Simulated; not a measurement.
A 6-atom cell of Ba2H3I (P-3m1) from a materials database, relaxed with r2SCAN, was run in a plane-wave code under altered settings. All numbers are computed, without spin polarisation but where a row says otherwise.

```
Ba H I
1.0
     4.50996    0.00000    0.00000
    -2.25498    3.90574    0.00000
     0.00000    0.00000    8.09994
Ba H I
2 3 1
Direct
  0.66667 0.33333 0.68402
  0.33333 0.66667 0.31598
  0.66667 0.33333 0.35646
  0.33333 0.66667 0.64354
  0.00000 0.00000 0.50000
  0.00000 0.00000 0.00000
```

The base run's other keys:
```yaml
kpoints:
  mp_grid: { grid: [6, 6, 2] }
hamiltonian:
  xc: hse06
scf:
  occupations: { method: fixed }
  n_extra_bands: 5
```

It takes 13 iterations with 2793 plane waves at 420 eV and 14 k points, and leaves a mean stress of -0.12 GPa. The gap over this mesh is 3.152 eV. It ran on 4 threads of Arm Neoverse V2, with other jobs on the host.

Outcomes, with energy and stress as changes against the base:

| setting | outcome | ΔF (meV/atom) | Δ mean stress (GPa) | gap on the mesh (eV) | iterations | wall time |
| --- | --- | --- | --- | --- | --- | --- |
| PBE hybrid, exx coeff 0.2, omega 0.2078 1/Å | converged | – | +0.1 | 2.982 | 14 | 33 s |
| scf.exx.max_outer_iter: 2 | converged | 0.0 | 0.0 | 3.152 | 16 | 34 s |
| basis.ecutwfc: 500 | converged | -0.8 | 0.0 | 3.152 | 13 | 46 s |

A dash marks a value that wasn't obtained or can't be compared. Stress is positive in compression. The base took 34 s. The base's mesh is coarse for a hybrid, so its own values aren't converged.

- PBE hybrid, exx coeff 0.2, omega 0.2078 1/Å. That is 20 % exact exchange, screened with ω = 0.2078 1/Å, against HSE06's 25 % screened at 0.208 1/Å. The mean stress moves by +0.1 GPa and the gap on the mesh by -0.170 eV (to 2.982). Totals of different functionals aren't comparable.

Within 1 meV an atom, 0.1 GPa and 0.005 eV of the base stay: scf.exx.max_outer_iter: 2; basis.ecutwfc: 500.

Spin-orbit coupling is left out, which matters wherever the heavy atoms make up the band edges.

The program warns that its thresholds are loose for a hybrid's stress.

The meshes of the hybrids are coarse, so their gaps aren't converged to the digits shown.
